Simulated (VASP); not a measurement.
Set up this calculation in VASP 6.6.1, as the native input.

| Property | Result |
| --- | --- |
| Task | relaxation of cell and atoms |
| Functional | PBE |
| Potentials or basis | VASP PAW PBE potentials, release 64 (Te, Bi_d) |
| Cutoff | 600 eV |
| k mesh | 9 × 9 × 1 |
| Occupations | gaussian, width 0.03 eV |
| Spin | no spin polarisation |
| Further INCAR settings | ALGO = Normal; EDIFF = 1e-07; IBRION = 2; EDIFFG = -0.005; NSW = 90; ISIF = 3 |

The structure of Bi2Te3 lies in POSCAR:

```
Bi2Te3                                  
1.0
    4.4318698804     -0.0000000000      0.0000000000
   -2.2159349402      3.8381119016      0.0000000000
    0.0000000000      0.0000000000     25.5530903300
  Te              Bi            
     3     2
Direct
     0.0000000000000000    0.0000000000000000    0.3519213207143421
     0.6666666699999979    0.3333333300000021    0.5000000000000000
     0.3333333300000021    0.6666666699999979    0.6480786792856579
     0.3333333300000021    0.6666666699999979    0.4191671985616434
     0.0000000000000000    0.0000000000000000    0.5808328014383565
```

One way to write it, as run:

INCAR

```
ALGO = Normal ; EDIFF = 1E-7
EDIFFG = -0.005 ; ENCUT = 600
GGA = PE ; IBRION = 2
ISIF = 3 ; ISMEAR = 0
LASPH = T ; LATTICE_CONSTRAINTS = .TRUE. .TRUE. .FALSE.
LCHARG = F ; LREAL = F
LWAVE = F ; NELM = 80
NSW = 90 ; PREC = Accurate
SIGMA = 0.03
```

KPOINTS

```
k-points
0
Gamma
  9 9 1
```

Potentials or basis: VASP PAW PBE potentials, release 64 (Te, Bi_d).

The run is started by

```bash
$ cat potpaw_PBE.64/Te/POTCAR potpaw_PBE.64/Bi_d/POTCAR > POTCAR
$ mpirun -np 1 vasp_std > vasp.out
```

Results of the run:

| Property | Result |
| --- | --- |
| Relaxed volume | 86.86 Å³/atom |
| Relaxed cell | a = 4.430 Å, b = 4.430 Å, c = 25.553 Å, α = 90.00°, β = 90.00°, γ = 120.00° |
| Space group after relaxing (to 0.05 Å) | P-3m1 (No. 164) |
| Energy gained by relaxing | 0.0 meV/atom |
| Ionic steps | 3 |
| Largest force after relaxing | 0.005 eV/Å |
| Band gap on the k mesh | 0.93 eV, indirect (least direct gap 1.22 eV) |

Caveat: spin-orbit coupling is left out, which as a rule narrows the gap of such compounds by several tenths of an eV; without dispersion, layers of such crystals drift apart on relaxing, which shifts levels and gaps; volumes and pressures include the vacuum.

It took 4.3 min on 1 thread of Intel(R) Xeon(R) 6975P-C (Granite Rapids), on a shared host, peak memory 0.72 GiB.
